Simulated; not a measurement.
## CdSe with oxygen replacing Se: Gradients around a point defect

Defect: oxygen replacing Se, neutral cell, 32 atoms; a supercell of CdSe (wurtzite type, P6_3mc) built from a structure deposited in the COD, with the ions relaxed around the defect (PBE).

```yaml
crystal:
  lattice:
    - [8.60000, 0.00000, 0.00000]
    - [-4.30000, 7.44782, 0.00000]
    - [0.00000, 0.00000, 14.04000]
  atoms:
    - { symbol: Cd, position: [0.16667, 0.33333, 0.02999] }
    - { symbol: Cd, position: [0.16667, 0.33333, 0.50683] }
    - { symbol: Cd, position: [0.16361, 0.83180, 0.00432] }
    - { symbol: Cd, position: [0.17128, 0.83564, 0.49714] }
    - { symbol: Cd, position: [0.66820, 0.33639, 0.00432] }
    - { symbol: Cd, position: [0.66436, 0.32872, 0.49714] }
    - { symbol: Cd, position: [0.66820, 0.83180, 0.00432] }
    - { symbol: Cd, position: [0.66436, 0.83564, 0.49714] }
    - { symbol: Cd, position: [0.31340, 0.18660, 0.24180] }
    - { symbol: Cd, position: [0.33310, 0.16690, 0.75841] }
    - { symbol: Cd, position: [0.31340, 0.62680, 0.24180] }
    - { symbol: Cd, position: [0.33310, 0.66620, 0.75841] }
    - { symbol: Cd, position: [0.87320, 0.18660, 0.24180] }
    - { symbol: Cd, position: [0.83380, 0.16690, 0.75841] }
    - { symbol: Cd, position: [0.83333, 0.66667, 0.24998] }
    - { symbol: Cd, position: [0.83333, 0.66667, 0.74563] }
    - { symbol: O, position: [0.16667, 0.33333, 0.19133] }
    - { symbol: Se, position: [0.16667, 0.33333, 0.69390] }
    - { symbol: Se, position: [0.17082, 0.83541, 0.19238] }
    - { symbol: Se, position: [0.17210, 0.83605, 0.68799] }
    - { symbol: Se, position: [0.66459, 0.32918, 0.19238] }
    - { symbol: Se, position: [0.66395, 0.32790, 0.68799] }
    - { symbol: Se, position: [0.66459, 0.83541, 0.19238] }
    - { symbol: Se, position: [0.66395, 0.83605, 0.68799] }
    - { symbol: Se, position: [0.32978, 0.17022, 0.43206] }
    - { symbol: Se, position: [0.32906, 0.17094, 0.94830] }
    - { symbol: Se, position: [0.32978, 0.65956, 0.43206] }
    - { symbol: Se, position: [0.32906, 0.65813, 0.94830] }
    - { symbol: Se, position: [0.84044, 0.17022, 0.43206] }
    - { symbol: Se, position: [0.84187, 0.17094, 0.94830] }
    - { symbol: Se, position: [0.83333, 0.66667, 0.43995] }
    - { symbol: Se, position: [0.83333, 0.66667, 0.93517] }
```

Atom numbers follow the list; atoms alike are taken as one site, whose name carries the number of the first.

The defect sits at fractional position (0.1667, 0.3333, 0.1913).

The numbers come from a DFT calculation (PBE, plane waves and PAW, scalar-relativistic, 420 eV cutoff, Γ-centred 3×3×2 k-points, Fermi–Dirac smearing 0.01 eV).

Conventions: |V_zz| ≥ |V_yy| ≥ |V_xx|, η = (V_xx − V_yy)/V_zz, C_Q = eQV_zz/h.

Moments used: Q(17O) = -25.58 mb. A dash for C_Q marks nuclei without such a moment.

The last gradient column comes from a run on the pure host: its own cell of 4 atoms at the same lattice, PBE, 9×9×5 k-points, ions relaxed with PBE. Small differences can come from the two k-meshes.

Task: List the sites by distance from the defect with their parameters.

Result: The run is not spin-polarised.

```
site  atoms alike  distance (Å)  to the next image (Å)  V_zz (10²¹ V/m²)     η  C_Q (MHz)  V_zz (η) in the pure host
   O            1          0.00                   8.60             -0.88  0.00      0.546             Se 0.29 (0.00)
 Cd1            1          2.27                   8.89             -3.36  0.00          –               0.079 (0.00)
 Cd9            3          2.30                   6.83             -3.40  0.55          –               0.079 (0.00)
Se25            3          4.16                   7.42              4.56  0.25          –                0.29 (0.00)
Se26            3          4.18                   7.44              5.38  0.56          –                0.29 (0.00)
Se19            3          4.30                   4.30              7.83  0.43          –                0.29 (0.00)
 Cd2            1          4.43                   9.61             -1.52  0.00          –               0.079 (0.00)
Cd15            1          5.03                   5.03              1.30  0.00          –               0.079 (0.00)
 Cd3            3          5.04                   5.04              1.20  0.66          –               0.079 (0.00)
Cd16            1          7.99                   7.99              1.48  0.00          –               0.079 (0.00)
Se20            3          8.19                   8.19              2.18  0.00          –                0.29 (0.00)
```

The nearest sites are listed, then the nearest (where missing) and the farthest of each element: 11 of 16 sites, with |V_zz| up to 1.92 on the others.

Against the pure host, among the host's own atoms, the gradient tensor moves most on Se19 at 4.30 Å, by 7.98 along its most changed direction (V_zz from 0.29 to 7.83, now along another axis); on Se20, the farthest listed (8.19 Å), it moves by 1.94. On Cd9, Se19 and Cd3 the largest value lies along another axis than in the host, so the two V_zz can't be compared directly. On Cd1 and Cd2 the defect's part outweighs the host's, and V_zz turns sign along the same axis.

The impurity has 4 Cd at 2.27–2.30 Å.

The defect repeats with the cell of 32 atoms, so it feels its images. Se19, Cd15, Cd3, Cd16 and Se20 lie about as near to a second image as to the first, so V_zz and η there (zeros too) aren't those beside a lone defect. The relaxation keeps the site symmetry 3m of the start, so the impurity can move only along its axis; a start off the site could end lower. Without spin–orbit coupling (the program notes it for Cd) the gradients can shift by some per cent, and by up to a factor of two as the program warns. With a gap of 0.3 eV on this mesh, small gradients can still move by 0.1 × 10²¹ V/m² or more as the k-mesh gets denser.

Time and hardware: of two timed runs behind this (inputs of 4 to 32 atoms), the shorter needed 80 s of wall time and the longer 7 min, on 1 to 4 threads of Arm Neoverse N1 or Arm Neoverse V1. Launch command of the longer: `dft run input.yaml --threads 4 --pin off --max-ram 8192MiB --backend cpu --events-out ev --progress --plain --runs-dir out`. The machines were shared, so the times are rough. The program was a development build.
